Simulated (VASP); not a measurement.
## A VASP 6.6.1 single-point calculation on AgBr

INCAR

```
ISIF = 2
NSW = 0
NELM = 82
ISPIN = 2
ISMEAR = -1
IBRION = -1
PREC = Accurate
SIGMA = 0.02
NBANDS = 16
ENCUT = 520
LCHARG = .FALSE.
LASPH = .TRUE.
MAGMOM = 2 -2
LWAVE = .FALSE.
LREAL = .FALSE.
GGA = PE
EDIFF = 1E-9
```

KPOINTS

```
KPOINTS created by Atomic Simulation Environment
0
Gamma
8 8 8
0 0 0
```

POSCAR

```
Ag Br
 1.0000000000000000
     0.0000000000000000    2.9020191395000001    2.8822322298000000
     2.9020191395000001    0.0000000000000000    2.8822322298000000
     2.9020191395000001    2.9020191395000001    0.0000000000000000
 Ag  Br
   1   1
Cartesian
  0.0000000000000000  0.0000000000000000  0.0000000000000000
  2.9020191395000001  2.9020191395000001  2.8822322297999996
```

The recommended PBE PAW datasets give the neutral cell 18 valence electrons.

Command

```
mpirun -np 1 vasp_std
```

Task: How does this run end, and what does it give?

Result: It converged. Results: pressure 1.0 GPa; magnetic moment of the cell 0.00 μB.

OSZICAR

```
N       E                     dE             d eps       ncg     rms          rms(c)
DAV:   1     0.982444634565E+02    0.98244E+02   -0.83512E+03  3840   0.994E+02
DAV:   2    -0.489889638123E+00   -0.98734E+02   -0.91740E+02  4656   0.214E+02
DAV:   3    -0.395247930819E+01   -0.34626E+01   -0.34554E+01  4600   0.416E+01
DAV:   4    -0.397102593448E+01   -0.18547E-01   -0.18546E-01  4824   0.329E+00
DAV:   5    -0.397120573511E+01   -0.17980E-03   -0.17980E-03  4720   0.317E-01    0.117E+01
DAV:   6    -0.495743723272E+01   -0.98623E+00   -0.61339E-01  4776   0.904E+00    0.475E+00
DAV:   7    -0.499617230981E+01   -0.38735E-01   -0.15600E-01  4064   0.334E+00    0.267E+00
DAV:   8    -0.499604936810E+01    0.12294E-03   -0.91686E-03  4336   0.754E-01    0.144E+00
DAV:   9    -0.499560713611E+01    0.44223E-03   -0.24627E-03  4368   0.455E-01    0.276E-01
DAV:  10    -0.499603083447E+01   -0.42370E-03   -0.10856E-03  4168   0.238E-01    0.964E-02
DAV:  11    -0.499607311278E+01   -0.42278E-04   -0.55012E-05  4816   0.549E-02    0.347E-02
DAV:  12    -0.499608613010E+01   -0.13017E-04   -0.15558E-05  4784   0.283E-02    0.166E-02
DAV:  13    -0.499609090086E+01   -0.47708E-05   -0.35169E-06  4440   0.140E-02    0.848E-03
DAV:  14    -0.499609216368E+01   -0.12628E-05   -0.18441E-06  4400   0.971E-03    0.202E-03
DAV:  15    -0.499609216612E+01   -0.24390E-08   -0.51384E-08  4808   0.178E-03    0.563E-04
DAV:  16    -0.499609215794E+01    0.81848E-08   -0.98338E-09  4552   0.706E-04    0.326E-04
DAV:  17    -0.499609215413E+01    0.38131E-08   -0.61988E-09  4384   0.575E-04    0.704E-05
DAV:  18    -0.499609215490E+01   -0.77398E-09   -0.10926E-09  3960   0.300E-04
   1 F= -.49960922E+01 E0= -.49960922E+01  d E =-.473474E-09  mag=    -0.0000
```

On sound settings PBE gives a gap of 0.66 eV on its mesh and a pressure of 1.0 GPa for the intended cell.

Cost: the VASP run behind this (2 atoms in its input) took 98 s on one MPI rank of Intel Xeon Platinum 8488C. The host was shared, so the time is rough.
